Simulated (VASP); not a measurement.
# What a denser k mesh costs: RPA pressure from two volumes

VASP 6.6.1, PBE. In each row only this setting changes. Both runs of a row used the same kind of processor and as many cores (4 or 8) on a shared host; rows can differ in both.

| Material | Atoms | k mesh, loosest | Irreducible k points | Time (s) | k mesh, tightest | Irreducible k points | Time (s) | Ratio |
|---|---|---|---|---|---|---|---|---|
| Mg (Im-3m) | 1 | 2 × 2 × 2 | 3 | 20 | 10 × 10 × 10 | 47 | 69 | 3.4 |
| Al (Im-3m) | 1 | 2 × 2 × 2 | 3 | 26 | 8 × 8 × 8 | 29 | 71 | 2.7 |
| Li (Im-3m) | 1 | 2 × 2 × 2 | 3 | 32 | 10 × 10 × 10 | 47 | 93 | 2.9 |
| Mg (I4/mmm) | 1 | 2 × 2 × 2 | 4 | 34 | 8 × 8 × 8 | 59 | 109 | 3.1 |
| Mg (P6/mmm) | 1 | 2 × 2 × 2 | 4 | 60 | 8 × 8 × 7 | 40 | 118 | 2.0 |

The tightest run takes 2.0 to 3.4 times as long as the loosest, 2.9 times in the median. These times include fixed costs, such as the start and steps that the setting doesn't touch.
